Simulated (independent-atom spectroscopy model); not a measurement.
**Na₂CN₂: X-ray fluorescence**

Material: Na₂CN₂, density 2.241 g/cm³ (from a DFT-relaxed cell). Calculated with the Sherman equation for a thick sample under monochromatic light: primary fluorescence only, ideal detector. Only a fixed set of main lines is modelled (Kα, Kβ; from Sc Lℓ, Lη, Lα, Lβ1-4,6,15, Lγ1-3; from Gd Mα and Mβ, which are rough), and Siegbahn partners within 80 eV are merged at their weighted mean. Lines under 1 keV or 0.3 % are left out.

Conditions: 20.216 keV photons, incidence 90°, take-off 30° from the surface.

```csv
energy (keV),assignment,relative intensity,depth (μm)
1.041,"Na Kα1,2",100.0,1.4
```

The depth is the 1/e sampling depth of each line in this geometry.

No peak is listed for C, N: its lines are not excited, lie outside the range or fall under the cut.
